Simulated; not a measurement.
# How settings move the results for YbP

```yaml
crystal:
  lattice:
    - [0.00000, 2.77575, 2.77575]
    - [2.77575, 0.00000, 2.77575]
    - [2.77575, 2.77575, 0.00000]
  atoms:
    - { symbol: Yb, position: [0.50000, 0.50000, 0.50000] }
    - { symbol: P, position: [0.00000, 0.00000, 0.00000] }
```

Atoms are numbered in the order listed.

The cell is COD entry 1539819, as deposited and not checked against the literature; nothing was relaxed.

Where the f shell is localised, expect the real compound to differ from this run without U.

No spin–orbit coupling, which matters for the heavy atoms here.

Method: DFT, PBE, PAW with the program's default frozen-core files, scalar-relativistic.

Sampling and basis: a Γ-centred 13×13×13 k mesh, Fermi–Dirac smearing of 0.03 eV, cutoff 420 eV, no spin polarisation. One setting is then changed at a time.

P includes the program's estimate of the Pulay (finite-basis) term, listed apart; without it the pressure would be far more sensitive to the cutoff.

```csv
PAW cutoff (eV),free energy less the base's (meV/atom),P (GPa),Pulay term in P (GPa)
420 (base),0.0,2.40,0.02
250,902,5.99,47.43
300,?,2.97,6.43
350,4.0,2.40,?
500,-0.4,2.40,0.01
800,-0.6,2.39,0.00
```

(1) What belongs in the row "300", column "free energy less the base's (meV/atom)"?

(2) What belongs in the row "350", column "Pulay term in P (GPa)"?

Results:

(1) 74.1.

(2) 0.40.

Timing: 6 timed runs behind this (inputs of 2 atoms) needed 3.6 to 19 s of wall time each (median 5 s), on one thread (processor not recorded). Launch command of the longest: `dft run input.yaml --threads 1 --pin off --max-ram 3072MiB --backend cpu --events-out ev --progress --plain --runs-dir out`. The program was a development build.
